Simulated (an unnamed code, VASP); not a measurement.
CaSe: VASP beside the unnamed code

```
CELL_PARAMETERS angstrom
-0.08250 3.30000 3.30000
3.30000 -0.08250 3.30000
3.21750 3.21750 0.00000
ATOMIC_POSITIONS crystal
Ca 0.00000 0.00000 0.00000
Se 0.75000 0.75000 0.75000
```

Change from the starting cell: strain -0.0500 x Voigt [0, 0, 0, 0, 0, 1], atoms carried along.

Alike in both runs: task single point; functional PBE; k mesh 6 × 6 × 6; occupations gaussian, width 0.05 eV; no spin polarisation.

|  | VASP | unnamed code |
| --- | --- | --- |
| version | VASP 6.6.1 | unnamed code |
| potentials or method | VASP PAW PBE potentials, release 64 (Ca_sv, Se) | scalar-relativistic, plane waves, PAW |
| plane-wave cutoff (eV) | 520 | 420 |
| valence electrons in the cell | 16 | 26 |

|  | VASP | unnamed code | unnamed code less VASP |
| --- | --- | --- | --- |
| gap on the k mesh at the Fermi level (eV) | 3.09 | 3.09 | +0.002 |
| least direct gap on the mesh (eV) | 3.18 | 3.18 | 0.000 |
| pressure (GPa) | 0.0 | -0.1 | -0.10 |
| largest component of the traceless stress (GPa) | 1.29 | 1.28 | -0.014 |
| rms of the force components (eV/Å) | 0.149 | 0.146 | -0.0030 |

Atom by atom the forces differ by 0.003 eV/Å (rms over components). With one functional, cell and mesh, what is left measures potentials, basis and numerics. The two sets of potentials don't hold the same shells in valence.

A k mesh can miss the band edges.

Cost of the runs:

|  | VASP | unnamed code |
| --- | --- | --- |
| wall time | not given | 5.8 s |
| run on | 1 core | 1 thread |
| processor | Intel Xeon Platinum 8259CL (Skylake/Cascade Lake) | not recorded |
| launch command | `mpirun -np 1 vasp_std > vasp.out` | `dft run input.yaml --threads 1 --pin off --max-ram 1228MiB --backend cpu --events-out ev --progress --plain --runs-dir out` |

Each time is that of a single run on a host shared with other jobs, which can slow it. A time includes anything else that the run computed. The unnamed code was a development build.
